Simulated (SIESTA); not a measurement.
## Ge2Mo under changes of volume

One of the cells (15.341 Å³/atom); the others are scaled copies at fixed shape and fractional positions:

```
CELL_PARAMETERS angstrom
-1.67109 1.67109 4.12030
1.67109 -1.67109 4.12030
1.67109 1.67109 -4.12030
ATOMIC_POSITIONS crystal
Mo 0.00000 0.00000 0.00000
Ge 0.33833 0.33833 0.00000
Ge 0.66167 0.66167 0.00000
```

The cell comes from a database or a generator and needn't be the stable form of this composition.

| Item | Value |
| --- | --- |
| Program | SIESTA 5.4.2 |
| Functional | PBE |
| Potentials or basis | PseudoDojo 0.4 standard (PBE files) |
| Basis | DZP (energy shift 0.002 Ry) |
| Grid cutoff | 800 Ry |
| Energy shift | 0.002 Ry |
| k mesh | 11 × 11 × 11 |
| Occupations | fermi-dirac, width 0.05 eV |
| Spin | no spin polarisation |

| volume (Å³/atom) | energy over the lowest point (meV/atom) | pressure (GPa) | largest force (eV/Å) |
| --- | --- | --- | --- |
| 14.138 | 96.87 | 22.2 | 0.528 |
| 14.439 | ? | ? | ? |
| 14.740 | 33.70 | 12.1 | 0.322 |
| 15.341 | 4.82 | 4.3 | 0.196 |
| 15.642 | 0.00 | 1.0 | 0.102 |
| 15.943 | 1.27 | -2.2 | 0.048 |

Question: What does the run at 14.439 Å³/atom give?

Answer: Energy over the lowest point 60.96 meV/atom; pressure 17.2 GPa; largest force 0.409 eV/Å.

Worked out: A Birch-Murnaghan fit of order 3 (a polynomial in V^(-2/3)) to the other rows has its minimum at 15.73 Å³/atom with B0 = V·E''(V) = 148 GPa and B' = 6.5 at fixed shape and positions, which overstates the stiffness. It gives 60.44 meV/atom at 14.439 Å³/atom, against the run's 60.96, and -dE/dV = 16.7 GPa, against 17.2.

Energies are extrapolated to zero smearing.

Caveats: semicore shells carry a single zeta, which can move pressures by several GPa and volumes by a few percent; the basis of atomic orbitals isn't converged, which shifts pressures, moduli and gaps.

Time and hardware: 6 timed runs behind this (PBE single point; inputs of 3 atoms) took 5 to 5.9 min of wall time each (median 5.7 min), on one thread of Arm Neoverse V1. Launch command of the longest: `siesta < Ge2Mo.fdf > Ge2Mo.out 2>&1`. The hosts were shared, so the times are rough.
